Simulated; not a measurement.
**CdI2: the effect of functional**

The system is CdI2.

```
I Cd
1.0
     4.27211    0.00000    0.00000
    -2.13605    3.69975    0.00000
     0.00000    0.00000    6.90443
I Cd
2 1
Direct
  0.66667 0.33333 0.75080
  0.33333 0.66667 0.24920
  0.00000 0.00000 0.00000
```

The cell isn't the ideal one: volume scaled by 1.02.

Alike in all runs:

```yaml
Program: an electronic-structure code
Task: single point
Potentials_or_basis: built-in PAW
k_mesh: 7 × 7 × 4
Occupations: fermi-dirac, width 0.05 eV
Spin: no spin polarisation
```

```tsv
functional	cutoff	gap on the mesh (eV)	pressure (GPa)	largest force (eV/Å)
LDA	420 eV (not typed: the program's choice for these potentials)	?	?	?
PBEsol	420 eV (not typed: the program's choice for these potentials)	2.31	-1.0	0.20
r2SCAN	500 eV (not typed: the program's choice for these potentials)	2.84	0.4	0.06
```

Problem. What does the run with functional LDA give?

Solution. gap on the mesh 2.15 eV; pressure -2.4 GPa; largest force 0.32 eV/Å.

Caveats: odd divisions of the mesh miss points on the zone boundary, where band edges often lie, so the gap on the mesh can be too wide; spin-orbit coupling is left out, which moves the levels of the heavy elements; the PAW data sets come from PBE, with cores solved anew for the run's functional, which leaves a small shift of forces and pressure; this functional lacks dispersion, which binds the layers, so the pressure and a relaxed spacing across them are unreliable (some runs).

A k mesh can miss the band edges.

Runs at the PBE level aren't shown here.

Wall times with 3 atoms in the input: PBEsol single point, 4.4 s; LDA single point, 4.7 s; r2SCAN single point, 7.5 s. They ran on 2 threads of Intel Xeon at 2.7 GHz. Launch command: `dft run input.yaml --threads 2 --pin off --max-ram 5632MiB --backend cpu --events-out ev --progress --plain --runs-dir out`. The times give a sense of scale, and aren't a controlled comparison. The hosts were shared with other jobs. The program was a development build.
